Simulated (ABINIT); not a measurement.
# AlCu in ABINIT: convergence with cutoff

AlCu:

```
Cu Al
1.0
     2.99751    0.00000    0.00000
     0.00000    2.99751    0.00000
     0.00000    0.00000    2.99751
Cu Al
1 1
Cartesian
  1.5183 1.4770 1.4714
  0.0156 -0.0350 -0.0169
```

The cell comes from a database or a generator and needn't be the stable form of this composition.

The cell isn't the ideal one: atoms moved at random, drawn with an rms of 0.05 Å.

* Program: ABINIT 10.8.3 (patched build)
* Task: single point
* Functional: LDA
* Potentials or basis: PseudoDojo NC SR LDA v0.4.1 standard
* Cutoff: 503 eV
* k mesh: 5 × 5 × 5
* Occupations: fermi-dirac, width 0.05 eV
* Spin: no spin polarisation

These are the settings of the first run; the series varies cutoff, with any setting tied to it.

Hardware: 1 thread of AMD EPYC 9B45 (Zen 5), with other jobs on the host.

Problem. The values tried are 18.5 Ha, 23 Ha, 27.5 Ha, 32 Ha, 39 Ha, 46 Ha, 53 Ha, 62 Ha, 73.5 Ha, loosest first. From which on does the largest force stay within 0.005 eV/Å of the tightest run that finished?

Solution. From 27.5 Ha on.

| cutoff | energy less the tightest run, at zero smearing (meV/atom) | largest force (eV/Å) | SCF cycles | CPU time (s) | peak memory (GiB) |
| --- | --- | --- | --- | --- | --- |
| 18.5 Ha | 44560.45 | 0.030 | 14 | 13 | 0.07 |
| 23 Ha | 14568.16 | 0.040 | 14 | 17 | 0.07 |
| 27.5 Ha | 3833.82 | 0.051 | 15 | 26 | 0.07 |
| 32 Ha | 741.24 | 0.054 | 15 | 32 | 0.08 |
| 39 Ha | 25.25 | 0.053 | 15 | 38 | 0.09 |
| 46 Ha | 0.75 | 0.054 | 15 | 53 | 0.1 |
| 53 Ha | 0.48 | 0.054 | 15 | 66 | 0.11 |
| 62 Ha | 0.20 | 0.054 | 15 | 88 | 0.13 |
| 73.5 Ha | 0.00 | 0.054 | 15 | 100 | 0.15 |

Against the tightest run, the energy stays within 1 meV/atom from 46 Ha on. The tightest run that finished is the yardstick and may itself not be fully converged.

Caveat, for the tightest run too: the k mesh is coarse (spacing up to 0.42 Å⁻¹), so the values aren't converged.
